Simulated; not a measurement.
# Mn on a Ga site in GaN

All numbers below come from DFT PBE, scalar-relativistic, plane waves, PAW. Run with 420 eV cutoff, 1×1×1 k-mesh, Gaussian smearing of 0.01 eV, collinear spin.

Host crystal, relaxed:

```cif
data_structure
_symmetry_space_group_name_H-M 'P 1'
_symmetry_Int_Tables_number 1
_cell_length_a 3.2184
_cell_length_b 3.2184
_cell_length_c 5.2432
_cell_angle_alpha 90.000
_cell_angle_beta 90.000
_cell_angle_gamma 120.000
_cell_volume 47.03
loop_
_atom_site_label
_atom_site_type_symbol
_atom_site_fract_x
_atom_site_fract_y
_atom_site_fract_z
_atom_site_occupancy
Ga1 Ga 0.66667 0.33333 0.49913 1
Ga2 Ga 0.33333 0.66667 0.99913 1
N1 N 0.66667 0.33333 0.87587 1
N2 N 0.33333 0.66667 0.37587 1
```

Supercell of 36 atoms, rows in host cell vectors: 1 2 -1; 1 -1 -1; -2 -1 -1. Atoms relax at the host's cell from a start displaced at random by 0.06 Å near the defect, so other minima may exist. The cell is small, so energies carry finite-size errors of tenths of an eV. The zone centre alone is far too coarse a mesh for this cell, so the numbers show that error and aren't the defect's converged properties. The host's Kohn–Sham gap is 1.71 eV.

Defect: Mn on a Ga site, charge -1.

Command:

```bash
dft run input.yaml --threads 4 --pin off --max-ram 8192MiB --backend cpu --events-out ev --progress --plain --runs-dir out
```

The input:

```yaml
crystal:
  lattice:
    - [0.0, 5.5743817476, -5.2431683713]
    - [4.8275562038, -2.7871908738, -5.2431683713]
    - [-4.8275562038, -2.7871908738, -5.2431683713]
  atoms:
    - { symbol: Mn, position: [0.9396699899, 0.2821173227, 0.274927569], spin: 4.0 }
    - { symbol: Ga, position: [0.2775431932, 0.9468908945, 0.2783786755] }
    - { symbol: Ga, position: [0.9449206998, 0.6110149145, 0.9449725862] }
    - { symbol: Ga, position: [0.6115293291, 0.6110260122, 0.2783671018] }
    - { symbol: Ga, position: [0.279286802, 0.2772523185, 0.9435698922] }
    - { symbol: Ga, position: [0.9449608273, 0.9468850452, 0.6109581367] }
    - { symbol: Ga, position: [0.6118407281, 0.9446634497, 0.9452421604] }
    - { symbol: Ga, position: [0.2779685869, 0.6120676321, 0.6114042012] }
    - { symbol: Ga, position: [0.610134354, 0.2772940145, 0.6126876307] }
    - { symbol: Ga, position: [0.8891322333, 0.8929079188, 0.2225159892] }
    - { symbol: Ga, position: [0.2220298842, 0.555952519, 0.2224081582] }
    - { symbol: Ga, position: [0.8887845475, 0.224695146, 0.8874574067] }
    - { symbol: Ga, position: [0.5540951497, 0.2247000321, 0.2221732105] }
    - { symbol: Ga, position: [0.2222098018, 0.8898022683, 0.8893396339] }
    - { symbol: Ga, position: [0.8889264614, 0.5559649828, 0.5554431032] }
    - { symbol: Ga, position: [0.5551411764, 0.5565777282, 0.8885623201] }
    - { symbol: Ga, position: [0.2240956656, 0.2228641915, 0.5575070622] }
    - { symbol: Ga, position: [0.5559289415, 0.8898204108, 0.5556056023] }
    - { symbol: "N", position: [0.8141028219, 0.1656005814, 0.1440441398] }
    - { symbol: "N", position: [0.1514119901, 0.8198315533, 0.1527454224] }
    - { symbol: "N", position: [0.8183382213, 0.4877052683, 0.8183027679] }
    - { symbol: "N", position: [0.4848612795, 0.4877047858, 0.1517545294] }
    - { symbol: "N", position: [0.1520113409, 0.1525128857, 0.8196352323] }
    - { symbol: "N", position: [0.8193430474, 0.8198657793, 0.484805863] }
    - { symbol: "N", position: [0.4854208136, 0.8196843446, 0.8188166942] }
    - { symbol: "N", position: [0.1522028866, 0.4859676513, 0.4856453966] }
    - { symbol: "N", position: [0.4862193448, 0.1525332582, 0.4854095604] }
    - { symbol: "N", position: [0.102644338, 0.0966473436, 0.4367660391] }
    - { symbol: "N", position: [0.4298253716, 0.7636016249, 0.4293662807] }
    - { symbol: "N", position: [0.1006838447, 0.4289889102, 0.0932011122] }
    - { symbol: "N", position: [0.7569399041, 0.4293519795, 0.4330451] }
    - { symbol: "N", position: [0.429715314, 0.0961700686, 0.0962145624] }
    - { symbol: "N", position: [0.0959325758, 0.7635983942, 0.7632719208] }
    - { symbol: "N", position: [0.7640491548, 0.7640091833, 0.0974756335] }
    - { symbol: "N", position: [0.4293433081, 0.4298073874, 0.7627921321] }
    - { symbol: "N", position: [0.7628017942, 0.096192201, 0.7631030736] }
  host:
    lattice:
      - [3.2183708025, 0.0, 0.0]
      - [-1.6091854013, 2.7871908738, 0.0]
      - [0.0, 0.0, 5.2431683713]
    atoms:
      - { symbol: Ga, position: [0.6666666667, 0.3333333333, 0.4991348582] }
      - { symbol: Ga, position: [0.3333333333, 0.6666666667, 0.9991348582] }
      - { symbol: "N", position: [0.6666666667, 0.3333333333, 0.8758651418] }
      - { symbol: "N", position: [0.3333333333, 0.6666666667, 0.3758651418] }
total_charge: -1
basis:
  ecutwfc: 420
  xc_grid: 2
kpoints:
  mp_grid: { grid: [1, 1, 1], shift: [0.0, 0.0, 0.0] }
hamiltonian:
  xc: pbe
scf:
  occupations: { method: gaussian, width: 0.01 }
output:
  forces: true
  stress: false
  eigenvalues: true
  populations: true
  charged_corrections:
    defect_position: [0.94473283, 0.27806616, 0.27806616]
    epsilon: [[10.4928, 0.0, 0.0], [0.0, 10.4928, 0.0], [0.0, 0.0, 11.6882]]
magnetization:
  spin_polarized: true
relax:
  adjacent_minimum: "off"
  f_tol: 0.025
  max_steps: 45
```

From the output:

```
Warning: RAYON_NUM_THREADS=4 ignored (pool sized by the plan → 4); use --threads N
Crystal: 36 atoms, lattice volume = 423.291 Å³
Basis set: ecut = 420 eV, 8267 PW (Γ), exchange–correlation on 108×108×108 points (8 copies of the dense FFT grid, shifted against one another)
Bands: 202, of which v1, the nominal top of the filled ones, is band 164 counted from 1 (163 counted from 0)
Symmetry: 1 space group operations
Space group: P1 (ITA 1), of the structure as read, at distance tolerance 7.5e-5 Å
k-points: 1
relax step   1: F+E_penalty+E_count = -75122.27289709 eV  Δ(F+E_penalty+E_count) = +0.000e0 eV  max|allowed force component| = 1.044e0 eV/Å  Δτ_max = 0.0000 Å
relax step   2: F+E_penalty+E_count = -75122.41819612 eV  Δ(F+E_penalty+E_count) = -1.453e-1 eV  max|allowed force component| = 8.454e-1 eV/Å  Δτ_max = 0.0492 Å
relax step   3: F+E_penalty+E_count = -75122.49897642 eV  Δ(F+E_penalty+E_count) = -8.078e-2 eV  max|allowed force component| = 4.909e-1 eV/Å  Δτ_max = 0.1117 Å
relax step   4: F+E_penalty+E_count = -75122.53876497 eV  Δ(F+E_penalty+E_count) = -3.979e-2 eV  max|allowed force component| = 2.017e-1 eV/Å  Δτ_max = 0.0845 Å
relax step   5: F+E_penalty+E_count = -75122.54584452 eV  Δ(F+E_penalty+E_count) = -7.080e-3 eV  max|allowed force component| = 8.698e-2 eV/Å  Δτ_max = 0.0307 Å
relax step   6: F+E_penalty+E_count = -75122.54683452 eV  Δ(F+E_penalty+E_count) = -9.900e-4 eV  max|allowed force component| = 3.846e-2 eV/Å  Δτ_max = 0.0122 Å
relax step   7: F+E_penalty+E_count = -75122.54701021 eV  Δ(F+E_penalty+E_count) = -1.757e-4 eV  max|allowed force component| = 2.291e-2 eV/Å  Δτ_max = 0.0093 Å
SCF converged after 6 iterations
Free energy (F): -75122.547010 eV
E sigma→0 (E₀):  -75122.547010 eV
Fermi energy:    10.973092 eV
```

The relaxation gained 0.27 eV in 7 steps. Time: 92 s on 4 threads of AMD EPYC (Zen 3), on a shared host, peak memory 0.91 GiB.